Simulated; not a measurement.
**TlCl with sulfur replacing Cl: Gradients around a point defect**

Defect: sulfur replacing Cl, cell charge -1, 24 atoms; a supercell of TlCl (space group Cmcm) built from a computed structure from the Materials Project (it need not be an observed phase), with the ions relaxed around the defect (PBE).

Space group Amm2 (No. 38); a = 9.4341, b = 12.8141, c = 12.2220 Å.

| site | Wyckoff | site symmetry | x | y | z |
| --- | --- | --- | --- | --- | --- |
| Tl1 | 4c | .m. | 0.2520 | 0.5000 | 0.2239 |
| Tl3 | 8f | 1 | 0.2648 | 0.6560 | 0.7181 |
| Tl7 | 2b | mm2 | 0.5000 | 0.5000 | 0.4639 |
| Tl8 | 2a | mm2 | 0.0000 | 0.5000 | 0.4480 |
| Tl9 | 4e | m.. | 0.5000 | 0.6661 | 0.9454 |
| Tl10 | 4d | m.. | 0.0000 | 0.6666 | 0.9470 |
| S | 2b | mm2 | 0.5000 | 0.5000 | 0.6942 |
| Cl14 | 2a | mm2 | 0.0000 | 0.5000 | 0.6923 |
| Cl15 | 4e | m.. | 0.5000 | 0.6676 | 0.1889 |
| Cl16 | 4d | m.. | 0.0000 | 0.6609 | 0.1916 |
| Cl19 | 4c | .m. | 0.2548 | 0.5000 | 0.9749 |
| Cl21 | 8f | 1 | 0.2455 | 0.6680 | 0.4714 |

One atom of each set is listed; the run and its k-mesh use a cell of 24 atoms with edges of 8.85, 12.22, 9.43 Å.

The numbers come from a DFT calculation (PBE, plane waves and PAW, scalar-relativistic, 420 eV cutoff, Γ-centred 3×3×2 k-points, Fermi–Dirac smearing 0.01 eV, cell charge -1).

V_zz is the principal component of the electric field gradient with the largest magnitude, η = (V_xx − V_yy)/V_zz and C_Q = eQV_zz/h.

Moments used: Q(33S) = -69.40 mb; Q(35Cl) = -81.12 mb. A dash for C_Q marks nuclei without such a moment.

Q: What gradients do the nuclei at and around the defect feel?

A: The run is not spin-polarised.

| site | atoms alike | distance (Å) | V_zz (10²¹ V/m²) | η | C_Q (MHz) |
| --- | --- | --- | --- | --- | --- |
| S | 1 | 0.00 | 1.19 | 0.28 | -2.00 |
| Tl7 | 1 | 2.81 | -34.4 | 0.12 | – |
| Tl3 | 4 | 3.00 | -16.40 | 0.17 | – |
| Tl9 | 2 | 3.74 | -4.61 | 0.77 | – |
| Cl19 | 2 | 4.14 | 0.69 | 0.10 | -1.35 |
| Cl21 | 4 | 4.22 | -1.03 | 0.84 | 2.02 |
| Cl15 | 2 | 4.26 | 0.47 | 0.37 | -0.919 |
| Cl14 | 1 | 4.72 | -2.19 | 0.44 | 4.30 |
| Tl8 | 1 | 5.60 | 2.76 | 0.60 | – |
| Tl1 | 2 | 6.21 | -3.29 | 0.65 | – |
| Cl16 | 2 | 6.41 | 1.40 | 0.85 | -2.75 |

The nearest sites are listed, then the nearest (where missing) and the farthest of each element: 11 of 12 sites, with |V_zz| up to 4.42 on the others.

In the pure host the sites of Cl and Tl aren't cubic and carry a gradient already, which isn't given here, so their values aren't the defect's effect alone.

The impurity has 5 Tl at 2.81–3.00 Å.

The defect repeats with the cell of 24 atoms, so it feels its images. Cl14, Tl8, Tl1 and Cl16 lie about as near to a second image as to the first, so V_zz and η there (zeros too) aren't those beside a lone defect. The relaxation keeps the site symmetry mm2 of the start, so the impurity can move only along its axis; a start off the site could end lower. A uniform background compensates the cell's charge. Spin–orbit coupling is left out, which by the program's warning shifts gradients at and beside Tl by some per cent, and by up to a factor of two.

Run time: the run behind this (24 atoms in its input) took 3.7 min (wall time) on one thread of Intel Xeon 6975P-C (Granite Rapids). Launch command: `dft run input.yaml --threads 1 --pin off --max-ram 3072MiB --backend cpu --events-out ev --progress --plain --runs-dir out`. The machine was shared, and the program was a development build.
